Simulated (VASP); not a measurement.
Runs of VASP 6.6.1 on PbO (Litharge). The structure is tetragonal, space group P4/nmm (No. 129). The conventional cell has a = 3.990 Å, b = 3.990 Å, c = 5.010 Å, α = 90.00°, β = 90.00°, γ = 90.00°. Around Pb (site symmetry 4mm) lie 4 O at 2.33 Å. O (site symmetry -4m2) has 4 Pb at 2.33 Å as nearest neighbours. 

```tsv
task	level	spin	screening parameter	exchange at q = 0	share of exact exchange	gap on the mesh (eV)	pressure (GPa)	largest force (eV/Å)
single point	HSE06	SOC, no magnetisation	0.2 1/A	-	-	-	(b)	0.58
band structure	r2SCAN-EpsX	off	-	truncated	0.1502	2.20	-1.4	0.58
band structure	HSE03	off	-	-	-	1.65	(a)	0.55
band structure	PBE0	off	-	truncated	-	(c)	-0.8	0.59
band structure	HSE06	off	0.2 1/A	-	-	1.83	-0.7	0.59
```

Alike in all rows: potentials or basis VASP PAW PBE potentials, release 64 (Pb_d, O); cell as given; k mesh 6 × 6 × 4; cutoff (eV) 520; smearing gaussian 0.02 eV.

Question: Estimate the missing entries.

Answer: (a) -0.5; (b) -0.9; (c) 2.46.

Caveats: the PAW data sets were made with another functional, which shifts forces and pressure a little; spin-orbit coupling is left out, which as a rule narrows the gap of such compounds by several tenths of an eV (some runs).

A k mesh can miss the band edges, and rows without SOC leave out spin-orbit coupling on Pb.

Wall time of the runs with 4 atoms in the input: HSE03 band structure, 53 min; PBE0 band structure, 53 min; HSE06 band structure, 54 min; r2SCAN-EpsX band structure, 59 min; HSE06 single point with spin-orbit coupling, 87 min. They ran on 4 MPI ranks of AMD EPYC 9R45 (Zen 5). The times give a sense of scale, and aren't a controlled comparison. The hosts were shared, so the times are rough.
